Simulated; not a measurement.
## Lattice vibrations of GaP at Γ at 25 GPa

Computed with DFT PBE, scalar-relativistic, plane waves, PAW. Cutoff 420 eV, 10×10×10 k-points (Γ-centred), fixed occupations. No spin polarisation. Phonons by linear response, acoustic sum rule imposed.

The cell, relaxed at 25 GPa:
```xyz
2
Lattice="0.0000 2.5702 2.5702 2.5702 0.0000 2.5702 2.5702 2.5702 0.0000" Properties=species:S:1:pos:R:3 pbc="T T T"
Ga    0.0000    0.0000    0.0000
P     3.8553    3.8553    3.8553
```

At this pressure the crystal is close to a known change of phase. The run warned that the force constants aren't converged on this k mesh, so the frequencies and all that is formed from them are rough.

Problem. Give the high-frequency dielectric tensor ε∞.

Solution.
```
9.70 0.00 0.00
0.00 9.70 0.00
0.00 0.00 9.70
```

Problem. Give the Born effective charges.

Solution.
```
       atom Z*xx Z*yy Z*zz mean
Ga (atom 1)   1.86   1.86   1.86   1.86
 P (atom 2)  -1.86  -1.86  -1.86  -1.86
```

Problem. How large is the static dielectric tensor with the ions free to move, and what share of it is ionic?

Solution.
```
10.9  0.0  0.0
 0.0 10.9  0.0
 0.0  0.0 10.9
```
The ions give 11 % of its trace.

Cost: 1 run of about 1.4 core-minutes, on Arm Neoverse V1 (shared hosts).